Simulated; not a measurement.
# SrO: input and output of an SCF run

We look at SrO: a measured crystal structure (space group Fm-3m), with 2 atoms per cell. Source: COD entry 7200689; the sample's temperature and pressure aren't taken into account, and it need not be the stable phase.

The calculation used DFT, PBE, PAW, plane waves, scalar-relativistic.

Input:

```yaml
crystal:
  lattice:
    - [0.0, 2.58066, 2.58066]
    - [2.58066, 0.0, 2.58066]
    - [2.58066, 2.58066, 0.0]
  atoms:
    - { symbol: Sr, position: [0.0, 0.0, 0.0] }
    - { symbol: O, position: [0.5, 0.5, 0.5] }
hamiltonian:
  xc: pbe
  pseudopotentials: { kind: paw }
basis:
  ecutwfc: 420
kpoints:
  mp_grid: { grid: [6, 6, 6] }
scf:
  occupations: { method: fermi_dirac, width: 0.1 }
  lower_state_search: "off"
  n_extra_bands: 2
  max_iter: 80
output:
  forces: true
  stress: true
```

Launched as:
```sh
dft run input.yaml --threads 2 --pin off --max-ram 5120MiB --backend cpu --events-out ev --progress --plain --runs-dir out
```

Program output, abridged:

```
scf.n_extra_bands = 2 over 8 filled bands (N_el = 16.0): the run solves 10 bands
Pseudopotentials: kind: paw
Pseudopotential: Sr, paw, valence charge 10, recommended cutoff 420 eV (normal), Sr.paw
Pseudopotential: O, paw, valence charge 6, recommended cutoff 420 eV (normal), O.paw
Functional definition: PBE
Crystal: 2 atoms, lattice volume = 34.373 Å³
Basis set: ecut = 420 eV, 645 PW (Γ), exchange–correlation on 50×50×50 points (8 copies of the dense FFT grid, shifted against one another)
Bands: 10, of which v1, the nominal top of the filled ones, is band 8 counted from 1 (7 counted from 0)
Symmetry: 48 space group operations
Space group: Fm-3m (ITA 225), of the structure as read, at distance tolerance 3.3e-5 Å
k-points: 16 of 216
Non-local potential: Sr, projectors of the file, l = 0: 3, l = 1: 2, l = 2: 2
Non-local potential: O, projectors of the file, l = 0: 2, l = 1: 2, l = 2: 1
Initial density: superposition of atomic densities (neutral atoms: chi_scale 0, normalization atom), corrected by the library's trained network
Initial wavefunctions: pseudopotential atomic-orbital guess
Functional: x = pbe(κ = 0.804, μ = 0.2195149727645171), c = pbe(β = 0.06672455060314922)
SCF iter   1: F=—  HF=-4114.624509 eV  |F-HF|=—  |Δ(HF+E_count)|=         —  Δρ=3.74e-4  dr2=7.30e-6  ethr=1.77e-3  ⟨swp⟩=6.8  Hψ=1209  notcnv=0
preconditioner: auto → none  [insulator: Δε(μ)=3.309 eV  Ē_g=14.792 eV  σ=0.100 eV  W_gap=1.00  n_scr=8 (ndim 8)  ℏωp=23.7 eV  f_vac=0.000  D(μ)=0.00/eV (n_scr^D=0)  ε∞_Penn≈3.6]
SCF iter   2: F=—  HF=-4114.625151 eV  |F-HF|=—  |Δ(HF+E_count)|=   6.42e-4  Δρ=5.26e-4  dr2=1.05e-4  ethr=4.56e-8  ⟨swp⟩=4.3  Hψ=639  notcnv=0
SCF iter   3: F=—  HF=-4114.625152 eV  |F-HF|=—  |Δ(HF+E_count)|=   8.80e-7  Δρ=2.03e-4  dr2=6.63e-6  ethr=4.56e-8  ⟨swp⟩=2.9  Hψ=296  notcnv=0
SCF iter   4: F=—  HF=-4114.625187 eV  |F-HF|=—  |Δ(HF+E_count)|=   3.52e-5  Δρ=5.19e-5  dr2=2.29e-7  ethr=4.14e-8  ⟨swp⟩=2.9  Hψ=267  notcnv=0
SCF iter   5: F=—  HF=-4114.625190 eV  |F-HF|=—  |Δ(HF+E_count)|=   3.02e-6  Δρ=2.63e-5  dr2=2.66e-7  ethr=1.43e-9  ⟨swp⟩=2.5  Hψ=283  notcnv=0
SCF iter   6: F=-4114.625190 eV  HF=-4114.625190 eV  |F-HF|=8.58e-8  |Δ(HF+E_count)|=   8.51e-9  Δρ=1.53e-5  dr2=9.82e-8  ethr=6.25e-10  ⟨swp⟩=3.4  Hψ=593  notcnv=0
SCF 1 converged in 6 iterations: F = -4114.625190 eV  dr2 = 9.82e-8
  greatest PAW one-centre occupation: 0.987 electrons in one spin orbital (limit 2), on the Sr atom at site 0 (counted from 0), in its partial waves of l = 0
SCF converged after 6 iterations
Free energy (F): -4114.625190 eV
Harris-Foulkes:  -4114.625190 eV  (|F-HF|=8.58e-8)
Internal energy: -4114.625190 eV  (E = F + TS)
E sigma→0 (E₀):  -4114.625190 eV
Entropy (-TS):   -0.000000 eV (-0.000 meV/atom)
Fermi energy:    9.562891 eV
--- Per-component energies (eV) ---
  E_band       = -60.102715
  E_kinetic    = 422.852032
  E_local      = -869.351621  (includes V_loc(G=0)·N_el)
  E_nonlocal   = 250.144153
  E_hartree    = 235.630804
  E_xc         = -249.344837
  E_vxc        = -259.125863  (∫ρ·V_xc dr)
  E_paw        = -2852.328767  (= ΣΔE_a)
  E_vpaw       = -75.880775  (= ΣTr[D̂ρ^β])
  E_aug_tail   = 0.002406  (compensation charges beyond the density's cutoff)
  E_ewald      = -1052.229361
  E_smearing   = -0.000000  (= −TS)
  E_closure    = -0.000000  (closes the sum)
  Σ components = -4114.625190   (vs F -4114.625190, Δ=0.00e0)
--- Forces (eV/Å), atoms counted from 1 ---
  atom   1  Sr    -0.00000000     0.00000000    -0.00000000
  atom   2  O      0.00000000    -0.00000000     0.00000000
  max |Σ_I F_I| component: 3.00e-29 eV/Å
--- Stress (GPa, compression-positive) ---
        1.725625      -0.000000       0.000000
        0.000000       1.725625       0.000000
        0.000000       0.000000       1.725625
  P = ⅓ Tr σ = 1.7256 GPa (17.256 kbar)
```

Gaps of semilocal functionals run low against measured ones.

One setting is poor on purpose (2 bands beyond the filled ones), but does no harm here: the energy is within 1 meV/atom of the default run's.

The run took 0.4 s on 2 threads of Arm Neoverse V1 (shared host), peak memory 0.26 GiB.
